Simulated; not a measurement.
Starting structure of a cell relaxation (symmetry kept):

```
Fe Bi O
1.0
     5.30530    0.00000    0.00000
     0.00000    5.30530    0.00000
     0.00000    0.00000    4.87983
Fe Bi O
2 2 6
Direct
  0.00000 0.00000 0.47617
  0.50000 0.50000 0.47616
  0.00000 0.50000 0.04871
  0.50000 0.00000 0.04871
  0.50000 0.50000 0.85631
  0.00000 0.00000 0.85630
  0.25000 0.75000 0.33041
  0.75000 0.25000 0.33041
  0.25000 0.25000 0.33041
  0.75000 0.75000 0.33041
```

Level of theory: DFT PBE+D3(BJ), scalar-relativistic, plane waves, PAW.

Cutoff 420 eV; k points 6×6×6 on the computed 10-atom cell (Γ-centred); Gaussian smearing, width 0.02 eV; collinear spin from starting moments -3.76 3.76 0 0 0.27 -0.27 0 0 0 0 μB.

Task: What does it relax to?

Result: The volume goes down by 0.51 Å³/atom to 13.23 Å³/atom, and the energy falls by 6.2 meV/atom. The cell ends with a moment of 0.00 μB (only this magnetic start was tried). Final structure:
```
Fe Bi O
1.0
     5.24791    0.00000    0.00000
     0.00000    5.24791    0.00000
     0.00000    0.00000    4.80313
Fe Bi O
2 2 6
Direct
  0.00000 0.00000 0.47560
  0.50000 0.50000 0.47560
  0.00000 0.50000 0.04222
  0.50000 0.00000 0.04222
  0.50000 0.50000 0.85830
  0.00000 0.00000 0.85830
  0.25000 0.75000 0.33294
  0.75000 0.25000 0.33294
  0.25000 0.25000 0.33294
  0.75000 0.75000 0.33294
```

Spin-orbit coupling is left out, which matters for the bands of heavy elements. An atom lies near a switch of its D3 coefficient C6 between reference coordination numbers, so the dispersion energy changes steeply there and can make or shift the minimum.

Cost: 1 run of about 16 core-minutes, on Arm Neoverse V2 (shared hosts).